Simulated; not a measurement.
# Hf$_{2}$N$_{2}$O (P2_1/m), random displacements

These are results of DFT PBEsol, scalar-relativistic, plane waves, PAW, not measurements. The runs took a 420 eV cutoff, a Γ-centred 8×8×4 mesh and Gaussian smearing (0.05 eV). Spin–orbit coupling is left out, which matters for the heavy elements here. No spin polarisation. Energies are free energies at this smearing, counted from the undisturbed cell; pressure is positive in compression.

The undisturbed cell (relaxed at this level; it needn't be the usual structure):

```xyz
10
Lattice="4.2584 0.0000 -0.0162 0.0000 3.4023 0.0000 -1.5560 0.0000 8.4351" Properties=species:S:1:pos:R:3 pbc="T T T"
Hf   -0.4974    2.5517    7.5379
Hf    1.1036    2.5517    2.7608
Hf    1.5989    0.8506    5.6582
Hf    3.1999    0.8506    0.8811
N    -0.4581    0.8506    6.3266
N     1.0645    0.8506    0.8187
N     1.6379    2.5517    7.6003
N     3.1606    2.5517    2.0924
O     2.0582    2.5517    4.7210
O     0.6442    0.8506    3.6980
```

The atoms are displaced (Å, in the unstrained cell):

```
atom ux uy uz
 Hf1   0.259  -0.252   0.058
 Hf2  -0.282   0.320   0.196
 Hf3  -0.063  -0.039  -0.080
 Hf4   0.252   0.211  -0.298
  N5  -0.502   0.214   0.097
  N6   0.014  -0.264  -0.170
  N7   0.006   0.192  -0.149
  N8  -0.208  -0.100  -0.024
  O9   0.237  -0.084   0.322
 O10   0.288  -0.198   0.048
```

The cell is not strained.

(1) What are the energy change, the stress and the forces?

Answers

(1) ΔE = 1416.3 meV/atom; stress (xx, yy, zz, yz, xz, xy; compression positive) (13.18, 63.14, 44.84, 42.02, 12.04, 6.67) GPa; gap on the mesh 1.21 eV.
```tsv
atom	Fx (eV/Å)	Fy	Fz
Hf1	-2.96	4.81	2.42
Hf2	-1.27	-35.01	-25.51
Hf3	0.24	-1.03	6.07
Hf4	-3.26	-1.99	2.12
N5	4.39	-4.18	-1.75
N6	1.21	1.09	1.01
N7	0.91	-0.82	0.97
N8	1.40	1.18	0.37
O9	-1.42	1.78	-4.23
O10	0.76	34.17	18.53
```

Cost: 1 run of about 1.6 core-minutes, on Intel Xeon 6975P-C (Granite Rapids) (shared hosts).